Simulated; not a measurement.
CrClO:

```
CELL_PARAMETERS angstrom
3.19008 0.00000 0.00000
0.00000 3.86656 0.00000
0.00000 0.00000 7.95246
ATOMIC_POSITIONS crystal
Cr 0.50000 0.50000 0.89396
Cr 0.00000 0.00000 0.10604
Cl 0.50000 0.00000 0.31858
Cl 0.00000 0.50000 0.68142
O 0.00000 0.50000 0.05218
O 0.50000 0.00000 0.94782
```

The cell is a database's computed one.

Base run:

| Item | Value |
| --- | --- |
| Program | unnamed code |
| Functional | PBEsol |
| Potentials or basis | built-in PAW |
| Cutoff | 420 eV |
| Density cutoff | 1680 eV |
| k mesh | 8 × 7 × 4 |
| Occupations | fermi-dirac, width 0.05 eV |
| Spin | collinear spin, ferromagnetic start |
| Starting moments | [3.0, 3.0, 0.0, 0.0, 0.0, 0.0] μB |
| Hubbard terms | Cr d U = 3 eV |

Its results: band gap on the k mesh 1.46 eV, indirect (least direct gap 1.59 eV); pressure -0.3 GPa; net moment 6.00 μB per cell; site moments Cr +2.48; Cl -0.03; O -0.05 μB; largest force 0.075 eV/Å.

**Question.** After a change of settings the same cell gave: band gap on the k mesh 0.92 eV, indirect (least direct gap 1.03 eV); pressure -1.9 GPa; net moment 6.00 μB per cell; site moments Cr +2.43; Cl -0.00; O -0.02 μB; largest force 0.188 eV/Å. Which change was it?
A. hubbard terms from Cr d U = 3 eV to Cr d U = 1 eV
B. hubbard terms from Cr d U = 3 eV to Cr d U = 4 eV
C. hubbard terms from Cr d U = 3 eV to none; hubbard projectors from ortho-atomic (the default) to none

**Answer.** A.

Caveats: the magnetic or orbital state may not be the lowest; this functional lacks dispersion, which binds the layers, so the pressure and a relaxed spacing across them are unreliable; only a ferromagnetic start was run, and an antiferromagnetic order may lie lower in energy; the PAW data sets come from PBE, with cores solved anew for the run's functional, which leaves a small shift of forces and pressure.

Not every run made on this cell is shown here.

Wall-clock times with 6 atoms in the input: PBEsol band structure, 66 s; PBEsol+U band structure (7 runs), 64 s to 3.5 min each. They ran on 2 threads of Intel Xeon Platinum 8259CL (Skylake/Cascade Lake). Launch command: `dft run input.yaml --threads 2 --pin off --max-ram 5632MiB --backend cpu --events-out ev --progress --plain --runs-dir out`. This isn't a like-for-like benchmark. The hosts were shared, so the times are rough. The program was a development build.
